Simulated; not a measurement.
Runs of the program on BaMn2P2. It takes space group I4/mmm (No. 139, tetragonal). Conventional cell: a = 4.037 Å, b = 4.037 Å, c = 13.061 Å, α = 90.00°, β = 90.00°, γ = 90.00°. Around Ba (site symmetry 4/mmm) lie 8 P at 3.41 Å and 8 Mn at 3.84 Å. Around Mn (site symmetry -4m2) lie 4 P at 2.46 Å. P (site symmetry 4mm) is surrounded by 4 Mn at 2.46 Å.

| level | gap on the mesh (eV) | pressure (GPa) | moment (μB) | relaxed volume (Å³/atom) |
| --- | --- | --- | --- | --- |
| PBEsol | none | 0.0 | 2.72 | 17.74 |
| RPBE+D3(BJ) | none | 0.0 | 1.41 | (a) |
| PBE+D3(BJ) | - | 0.0 | 2.87 | (b) |
| BLYP | - | 0.0 | 2.93 | 19.69 |
| revPBE | - | 0.0 | 3.03 | 18.93 |

Alike in all rows: task relaxation of cell and atoms; potentials or basis built-in PAW; spin collinear, ferromagnetic start; cell relaxed; k mesh 9 × 9 × 9; cutoff (eV) 420; smearing fermi-dirac 0.05 eV.

**Question.** Fill in the values left out.

**Answer.** (a) 14.21; (b) 17.88.

Caveats: the plane-wave basis is chosen anew once the cell has moved, so the energies of steps on either side of that aren't comparable; only a ferromagnetic start was run, and an antiferromagnetic order may lie lower in energy; the PAW data sets come from PBE, with cores solved anew for the run's functional, which leaves a small shift of forces and pressure (some runs); the volume moved by over 15 % (some runs); the volume moved by -17 % from the deposited cell, more than functionals usually miss (some runs); the volume moved by -33 % from the deposited cell, more than functionals usually miss (some runs); pairwise dispersion overbinds metals, which lowers pressure and volume (some runs).

A k mesh can miss the band edges, and the runs leave out spin-orbit coupling on Ba.

A gap of «none» marks a metal or a gap under the smearing width.

Wall-clock times with 5 atoms in the input: revPBE cell relaxation, 4.4 min; BLYP cell relaxation, 4.5 min; PBE+D3(BJ) cell relaxation, 5.8 min; PBEsol cell relaxation, 6.2 min; RPBE+D3(BJ) cell relaxation, 10 min. They ran on 2 threads of Intel Xeon at 2.5 GHz (Skylake/Cascade Lake). Launch command: `dft run input.yaml --threads 2 --pin off --max-ram 5632MiB --backend cpu --events-out ev --progress --plain --runs-dir out`. This isn't a like-for-like benchmark. The hosts were shared with other jobs. The program was a development build.
